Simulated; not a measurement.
**EuCu2Sb2: a single-point run**

Wanted: a converged single-point run for EuCu2Sb2, and a check of what comes out. The structure is shown as the input types it.

Method: Kohn-Sham DFT, with the functional, basis and potentials that each input names.

2 further runs of the same task are left out: 2 set aside as unsound or not needed. Runs told in other sessions of the task aren't counted.

### 1 Starting point

The structure is tetragonal, space group P4/nmm (No. 129). Conventional cell: a = 4.565 Å, b = 4.565 Å, c = 10.690 Å, α = 90.00°, β = 90.00°, γ = 90.00°. Around Cu (site symmetry -4m2) lie 4 Sb at 2.67 Å and 4 Cu at 3.23 Å and 4 Eu at 3.41 Å. Cu (site symmetry 4mm) has 5 Sb at 2.54 to 2.69 Å in its first shell of neighbours. Eu (site symmetry 4mm) is surrounded by 8 Cu at 3.41 to 3.51 Å and 9 Sb at 3.43 to 3.92 Å. Around Sb (site symmetry -4m2) lie 4 Cu at 2.69 Å. Around Sb (site symmetry 4mm) lie 5 Cu at 2.54 to 2.67 Å.

As a file:

```
Cu Eu Sb
1.0
     4.56500    0.00000    0.00000
     0.00000    4.56500    0.00000
     0.00000    0.00000   10.68971
Cu Eu Sb
4 2 4
Direct
  0.00000 0.00000 0.00000
  0.50000 0.50000 0.00000
  0.50000 0.00000 0.63279
  0.00000 0.50000 0.36721
  0.50000 0.00000 0.23739
  0.00000 0.50000 0.76261
  0.00000 0.00000 0.50000
  0.50000 0.50000 0.50000
  0.50000 0.00000 0.87024
  0.00000 0.50000 0.12976
```

### 2 The run

input.yaml reads:

```yaml
crystal:
  lattice:
    - [4.5649985438, 0.0, 0.0]
    - [0.0, 4.5649985438, 0.0]
    - [0.0, 0.0, 10.6897050534]
  atoms:
    - { symbol: Cu, position: [0.0, 0.0, 0.0] }
    - { symbol: Cu, position: [0.5, 0.5, 0.0] }
    - { symbol: Cu, position: [0.5, 0.0, 0.6327918826] }
    - { symbol: Cu, position: [0.0, 0.5, 0.3672081174] }
    - { symbol: Eu, position: [0.5, 0.0, 0.2373877795], spin: 7.49 }
    - { symbol: Eu, position: [0.0, 0.5, 0.7626122205], spin: 7.49 }
    - { symbol: Sb, position: [0.0, 0.0, 0.5] }
    - { symbol: Sb, position: [0.5, 0.5, 0.5] }
    - { symbol: Sb, position: [0.5, 0.0, 0.870242249] }
    - { symbol: Sb, position: [0.0, 0.5, 0.129757751] }
basis:
  ecutwfc: 420
kpoints:
  mp_grid: { grid: [8, 8, 4] }
hamiltonian:
  x: pbe
scf:
  occupations: { method: gaussian, width: 0.05 }
  lower_state_search: "off"
  max_iter: 100
output:
  forces: true
  eigenvalues: true
  stress: true
magnetization:
  spin_polarized: true
```

Run with:

```
$ dft run input.yaml --threads 8 --pin off --max-ram 14336MiB --backend cpu --events-out ev --progress --plain --runs-dir out
```

The program printed:

```text
Error: YAML parse error: error: line 22 column 3: unknown field `x`, expected one of xc, dispersion, noncollinear_xc, pseudopotentials, hubbard, deformation_potential_offset, integrals
  --> <input>:22:3
   |
20 |   mp_grid: { grid: [8, 8, 4] }
21 | hamiltonian:
22 |   x: pbe
   |   ^ unknown field `x`, expected one of xc, dispersion, noncollinear_xc, pseudopotentials, hubbard, deformation_potential_offset, integrals
23 | scf:
24 |   occupations: { method: gaussian, width: 0.05 }
   |
```

Wall time 0.02 s (8 threads of Arm Neoverse V2, shared host); peak memory 0.021 GiB.

### 3 Reading the log

Nothing was computed: the input was turned down at the start. It says: «line 22 column 3: unknown field `x`, expected one of xc, dispersion, noncollinear_xc, pseudopotentials, hubbard, deformation_potential_offset, ...»

The parser met a name that isn't among its keywords: a slip in spelling.

What to do: correct the name of the key.

### 4 Results

| quantity | value |
| --- | --- |
| ending | refused |
| cause | a misspelt key |

**Reading.** The run has to be repeated with the fault mended.
